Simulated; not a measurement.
CdTe: Ga on a Cd site

All numbers are calculated (PBEsol, collinear spin where a state has unpaired electrons to hold, no spin-orbit coupling; PAW set soft_2, 420 eV, k-mesh 2×2×2 shifted by half a step), not measured.

The relaxed host crystal (Kohn–Sham gap 0.65 eV over the whole zone):

```
CELL_PARAMETERS angstrom
0.00000 3.24554 3.24554
3.24554 0.00000 3.24554
3.24554 3.24554 0.00000
ATOMIC_POSITIONS crystal
Cd 0.00000 0.00000 0.00000
Te 0.25000 0.25000 0.25000
```

Supercell of 32 atoms, rows of the matrix [[-1,3,-1],[3,-1,-1],[-1,-1,-1]] times the cell vectors; Ga on a Cd site at (0.000, 0.000, 0.000) in fractions of the cell above. Atoms are relaxed at the host's cell; charged cells sit in a uniform background.

The defect was relaxed in the charges +1, 0. Distances from the Ga atom (Å), by shell of the perfect crystal:

| shell | perfect crystal | state A | state B |
| --- | --- | --- | --- |
| 4 Te | 2.81 | 2.67 | 2.78 |

| state | moment of the cell (μB) | moment on Ga (μB) | gap of the cell on the mesh (eV) | carriers |
| --- | --- | --- | --- | --- |
| A | 0.00 | 0.00 | 1.69 | none in the bands |
| B | 0.50 | 0.10 | 0.00 | in a band of the host or near its edge |

On this mesh the host's own supercell has a gap of 2.28 eV.

**Question.** Which state has which charge?

**Answer.** A has charge +1; B has charge 0.

At charge 0 a carrier lies in a band of the host or at its edge (levels aligned by the semicore states), so it isn't shown to be bound to the defect (semilocal functionals spread carriers too far and can miss a bound one), and no level is taken from that state.

**Question.** Which charge does the defect take as the Fermi level crosses the gap?

**Answer.** No transition between neighbouring charges can be given. At the conduction band bottom the charges +1 and 0 tie once band filling is counted. Lowest charge for a Fermi level at the valence band top: +1, at mid gap: +1 (among the charges +1, 0). With the Fermi level at the valence band top the state +1 costs -0.09 eV, and 0.23 eV with the Fermi level at mid gap, which lies 0.32 eV above the valence band top; atoms are taken from and to the elements' standard states, where compounds of them would form first, so a negative cost isn't reached.

No formation energy is given for the neutral state, since the neutral cell holds a carrier in a band.

Caveats: semilocal functionals make gaps too small, which shifts levels too; small supercell, so energies and levels can be off by tenths of an eV; the atoms kept the symmetry of the start, so a distorted state could lie lower; the program doubts the potential alignment, as is usual in cells this small.

Run times: 6 of the runs behind this needed 1.6 s to 2.1 min of wall time each (median 17 s), on 8 threads of Arm Neoverse V2. Of these: PBEsol cell relaxation (2 atoms), 3.1 s; PBEsol phonon run, 11 s; PBEsol single point (32 atoms), 22 s; PBEsol relaxation (2 runs, 32 atoms), 78 s to 2.1 min each. Launch command: `dft run input.yaml --threads 8 --pin off --max-ram 16384MiB --backend cpu --events-out ev --progress --plain --runs-dir out`. Each time covers all that its run computed. The machines were shared, and the program was a development build.
